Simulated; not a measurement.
The system is BaGaGeH.

```
CELL_PARAMETERS angstrom
4.33440 0.00000 0.00000
-2.16720 3.75370 0.00000
0.00000 0.00000 5.18950
ATOMIC_POSITIONS crystal
Ba 0.00000 0.00000 0.00000
Ge 0.33333 0.66667 0.44370
Ga 0.66667 0.33333 0.54320
H 0.66667 0.33333 0.87300
```

| Property | Result |
| --- | --- |
| Program | unnamed code |
| Task | single point |
| Functional | PBE |
| Potentials or basis | built-in PAW |
| Cutoff | 420 eV (not typed: the program's choice for these potentials) |
| k mesh | 7 × 7 × 5 |
| Occupations | fermi-dirac, width 0.05 eV |
| Spin | no spin polarisation |

On this cell: pressure 1.4 GPa; largest force 0.182 eV/Å; band gap on the k mesh 0.53 eV, direct.

The same run follows on a disturbed copy (atoms moved at random, drawn with an rms of 0.05 Å):

```
Ba Ge Ga H
1.0
     4.33440    0.00000    0.00000
    -2.16720    3.75370    0.00000
     0.00000    0.00000    5.18950
Ba Ge Ga H
1 1 1 1
Direct
  0.00390 0.99395 0.00021
  0.33126 0.66737 0.44596
  0.66819 0.33576 0.54119
  0.66890 0.34035 0.87699
```

What does the disturbed cell give?

The energy moves by +1.2 meV/atom; pressure 1.3 GPa; largest force 0.197 eV/Å; band gap on the k mesh 0.49 eV, direct.

Forces on the atoms (eV/Å):
```
Ba  -0.119  0.140 -0.072
Ge   0.119  0.034 -0.076
Ga  -0.049 -0.072  0.113
H    0.048 -0.103  0.035
```

Stress tensor (GPa, compression positive):
```
 1.26  0.18 -0.05
 0.18  1.53 -0.02
-0.05 -0.02  0.99
```

Caveats: odd divisions of the mesh miss points on the zone boundary, where band edges often lie, so the gap on the mesh can be too wide; spin-orbit coupling is left out, which moves the levels of the heavy elements.

A k mesh can miss the band edges.

Timing: of two timed runs behind this (PBE single point; inputs of 4 atoms), the shorter took 5.3 s of wall time and the longer 14 s, on 2 threads of Arm Neoverse V1. Launch command: `dft run input.yaml --threads 2 --pin off --max-ram 5120MiB --backend cpu --events-out ev --progress --plain --runs-dir out`. The hosts were shared with other jobs. The program was a development build.
